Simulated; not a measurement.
# Stiffness of AgI from strained cells

```yaml
crystal:
  lattice:
    - [0.00000, 3.03350, 3.03350]
    - [3.03350, 0.00000, 3.03350]
    - [3.03350, 3.03350, 0.00000]
  atoms:
    - { symbol: Ag, position: [0.00000, 0.00000, 0.00000] }
    - { symbol: I, position: [0.50000, 0.50000, 0.50000] }
```

Atom numbers follow the list: Ag1, I2.

The cell is COD entry 1509386, as deposited and not checked against the literature; nothing was relaxed.

No spin–orbit coupling, which matters for the heavy atoms here.

Computed with DFT, PBE, all-electron LAPW, scalar-relativistic.

Settings: a Γ-centred 8×8×8 k mesh, Fermi–Dirac smearing of 0.01 eV, basis error target 0.25 meV/atom, no spin polarisation.

The unstrained cell is at 1.76 GPa. Large strains and very small stresses are left out. Each strain is applied once, with fractional coordinates held (clamped ions), and σ below is the change of stress, positive in tension. One finite strain gives stress–strain coefficients at this pressure with an error of the order of the strain times third-order constants, a few per cent for each per cent of strain.

Question: Estimate the stiffness probed by this change, and the stress that it gives: z strained by +1.5 % at fixed volume.

Answer: σzz − σxx = 0.78 GPa and εzz − εxx = 0.0224, so C11 − C12 = (σzz − σxx)/(εzz − εxx) = 35 GPa.

Question: Scaling the volume by 0.9750 and 1.0250 gives 2.95 GPa and 0.74 GPa. Combine this with the best C11 − C12 to estimate C11 and C12.

Answer: B = −ΔP/Δln V = 44.1 GPa = (C11 + 2 C12)/3; with C11 − C12 = 34.9 GPa, C11 = B + (2/3)(C11 − C12) = 67 GPa and C12 = B − (C11 − C12)/3 = 32 GPa.

Time and hardware: 4 timed runs behind this (inputs of 2 atoms) needed 10 to 32 s of wall time each, on one thread (processor not recorded). The program was a development build.
